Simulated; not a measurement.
# Notes on LaRh2

```xyz
6
Lattice="0.0000 3.7826 3.7826 3.7826 0.0000 3.7826 3.7826 3.7826 0.0000" Properties=species:S:1:pos:R:3 pbc="T T T"
Rh    4.7283    4.7283    4.7283
Rh    4.7283    2.8370    2.8370
Rh    2.8370    2.8370    4.7283
Rh    2.8370    4.7283    2.8370
La    0.0000    0.0000    0.0000
La    1.8913    1.8913    1.8913
```

Method: PBE, no spin polarisation; PAW, plane waves to 420 eV, 8×8×8 Γ-centred mesh, fermi-dirac occupations (width 0.1 eV), atoms fixed.

Electronic structure: It is a metal, with about 2.9 states/eV a cell as the mean within 0.25 eV of the Fermi level, mostly Rh d (72 %) and La d (16 %).
Formation energy: -0.65 eV an atom against the elements' usual phases (free molecules for gases, crystals otherwise, with no correction for O₂ or N₂), so it is bound against them; other compounds may still compete. Relaxing would lower it.
Charges: Bader charges in e: La +1.26, Rh -0.63. In the mean La gives up most and Rh takes most.
Stress: The pressure is 8.1 GPa (compression positive), so with the atoms held at these fractions the cell would first expand.

Origin: a database entry at a rescaled volume. Caveats: f levels without a U or exact exchange are poorly placed.

Run time: the run behind this (6 atoms in its input) took 18 s on one thread (processor not recorded). The program was a development build.
